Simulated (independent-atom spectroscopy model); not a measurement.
**Photoelectron survey of RbO**

Material: RbO, density 3.79 g/cm³ (from a cell in the Crystallography Open Database). Peak areas are calculated for a homogeneous solid (computed cross sections, dipole angular factors, TPP-2M paths, tabulated binding energies of the elements, no chemical shifts). The TPP-2M gap parameter is set to 0, which shortens the paths if the solid is an insulator. At this photon energy non-dipole terms are ignored and TPP-2M is extrapolated. Listed are full shells bound by more than 14 eV, with kinetic energy above 150 eV and area above 1 % of the strongest (a doublet is listed only if both partners pass the cuts on binding and kinetic energy, and then whole if its stronger partner passes 1 %); Auger lines and the 2s levels of N, O and F are left out, and shallow levels are bands in real solids.

Conditions: photon energy 2984.3 eV, 54.7° between source and analyser.

Peaks as binding energy (eV) (assignment, relative intensity): 15.3 (Rb 4p3/2, 2.5), 16.3 (Rb 4p1/2, 1.4), 30.5 (Rb 4s, 2.1), 112.0 (Rb 3d5/2, 7.0), 113.0 (Rb 3d3/2, 4.9), 239.1 (Rb 3p3/2, 23.4), 248.7 (Rb 3p1/2, 12.5), 326.7 (Rb 3s, 14.2), 532.0 (O 1s, 11.0), 1804.0 (Rb 2p3/2, 100.0), 1864.0 (Rb 2p1/2, 51.2), 2065.0 (Rb 2s, 32.8).

**Question.** How do the shares of the listed intensity compare with the atomic fractions?

**Answer.** Rb: 95.8 % of the intensity, 50.0 % of the atoms; O: 4.2 % of the intensity, 50.0 % of the atoms. Subshell cross sections and mean free paths differ from peak to peak.
